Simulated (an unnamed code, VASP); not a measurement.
SiC17 (a cell with a defect): VASP beside the unnamed code

```
Si C
1.0
     3.69711   -2.13453   -3.56743
    -3.69711   -2.13453   -3.56743
     0.00000    4.26905   -3.56743
Si C
1 17
Direct
  0.31387 0.64720 0.31387
  0.88088 0.54888 0.55446
  0.55446 0.21421 0.21554
  0.55446 0.54888 0.88088
  0.21554 0.21421 0.55446
  0.88088 0.88779 0.21554
  0.86545 0.19879 0.86545
  0.54090 0.87423 0.54090
  0.21554 0.88779 0.88088
  0.48533 0.45245 0.11912
  0.11912 0.45245 0.48533
  0.75688 0.09021 0.08992
  0.75688 0.42326 0.75688
  0.43858 0.10695 0.43858
  0.11912 0.81867 0.11912
  0.08992 0.09021 0.75688
  0.77362 0.77191 0.43858
  0.43858 0.77191 0.77362
```

Alike in both runs: functional PBE; dispersion D3(BJ); k mesh 5 × 5 × 5; occupations gaussian, width 0.1 eV; no spin polarisation.

The unnamed code relaxed the structure, and its values are those at the end. VASP's run is a single point on that final structure, the one shown.

```csv
,VASP,unnamed code
version,VASP 6.6.1,unnamed code
potentials or method,"VASP PAW PBE potentials, release 64 (Si, C)","scalar-relativistic, plane waves, PAW"
plane-wave cutoff (eV),520,420
valence electrons in the cell,72,72
```

The unnamed code gave:

```
gap on the k mesh at the Fermi level (eV) : none
rms of the force components (eV/Å)        : 0.004
```

Question: Estimate VASP's values.

Answer: gap on the k mesh at the Fermi level (eV): none; rms of the force components (eV/Å): 0.011.

A gap of «none» marks a metal or a gap that the smearing closes.

Run times:

- unnamed code: 103 s of wall time on 4 threads of an Intel Xeon Platinum 8259CL (Skylake/Cascade Lake), started by `dft run input.yaml --threads 4 --pin off --max-ram 10240MiB --backend cpu --events-out ev --progress --plain --runs-dir out`.

Each time is that of a single run on a host shared with other jobs, which can slow it. The unnamed code's time covers its whole relaxation, of 14 steps. The unnamed code was a development build. These times show the scale of the cost.
